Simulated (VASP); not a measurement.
Crystal: CeCr2Si2C.

```
Ce Cr Si C
1.0
     4.01400    0.00000    0.00000
     0.00000    4.01400    0.00000
     0.00000    0.00000    5.28700
Ce Cr Si C
1 2 2 1
Direct
  0.00000 0.00000 0.00000
  0.50000 0.00000 0.50000
  0.00000 0.50000 0.50000
  0.50000 0.50000 0.77600
  0.50000 0.50000 0.22400
  0.00000 0.00000 0.50000
```

* Program: VASP 6.6.1
* Task: relaxation of cell and atoms
* Functional: r2SCAN
* Potentials or basis: VASP PAW PBE potentials, release 64 (Ce, Cr_pv, Si, C)
* Cutoff: 600 eV
* k mesh: 7 × 7 × 5
* Occupations: gaussian, width 0.05 eV
* Spin: collinear spin, ferromagnetic start
* Starting moments: [1.0, 3.0, 3.0, 0.0, 0.0, 0.0] μB

At the start: pressure -0.9 GPa; volume 14.20 Å³/atom.

Question: Where does the relaxation end?

Answer: Over 16 steps the energy falls by 6.1 meV/atom and the volume is 14.28 Å³/atom (+0.6 %); space group P4/mmm (No. 123, to 0.05 Å); moment 3.70 μB per cell.

The path:
```
step  energy change (eV)  largest force (eV/Å)  pressure (GPa)  volume (Å³)
   1              0.0000                0.1754           -0.91        85.19
   2             -0.0179                0.0595            1.27        84.18
   3             -0.0202                0.0004            0.66        84.43
   4             -0.0214                0.1589           -0.08        85.05
   5             -0.0214                0.1465           -0.04        85.00
   6             -0.0261                0.3230            0.36        85.31
   7             -0.0329                0.1650           -0.91        86.26
   8             -0.0330                0.1870           -0.73        86.14
   9             -0.0343                0.1311           -0.69        86.14
  10             -0.0349                0.0707           -0.67        86.14
  11             -0.0350                0.0455           -0.66        86.14
  12             -0.0359                0.0360           -0.38        85.95
  13             -0.0366                0.0127            0.14        85.61
  14             -0.0367                0.0067            0.10        85.64
  15             -0.0367                0.0037            0.08        85.65
  16             -0.0367                0.0017            0.03        85.67
```

Final structure:
```yaml
crystal:
  lattice:
    - [3.98072, 0.00000, 0.00000]
    - [0.00000, 3.98072, 0.00000]
    - [0.00000, 0.00000, 5.40632]
  atoms:
    - { symbol: Ce, position: [0.00000, 0.00000, 0.00000] }
    - { symbol: Cr, position: [0.50000, 0.00000, 0.50000] }
    - { symbol: Cr, position: [0.00000, 0.50000, 0.50000] }
    - { symbol: Si, position: [0.50000, 0.50000, 0.78075] }
    - { symbol: Si, position: [0.50000, 0.50000, 0.21925] }
    - { symbol: C, position: [0.00000, 0.00000, 0.50000] }
```

Caveat: the magnetic or orbital state may not be the lowest; the PAW data sets were made with another functional, which shifts forces and pressure a little; without U or exact exchange the f levels are misplaced, which can close gaps and shift moments and volumes.

Cost: the r2SCAN cell relaxation behind this (6 atoms in its input) took 49 min of wall time on one MPI rank of Intel Xeon 6975P-C (Granite Rapids). The command was `mpirun -np 1 vasp_std > vasp.out`. The host was shared with other jobs.
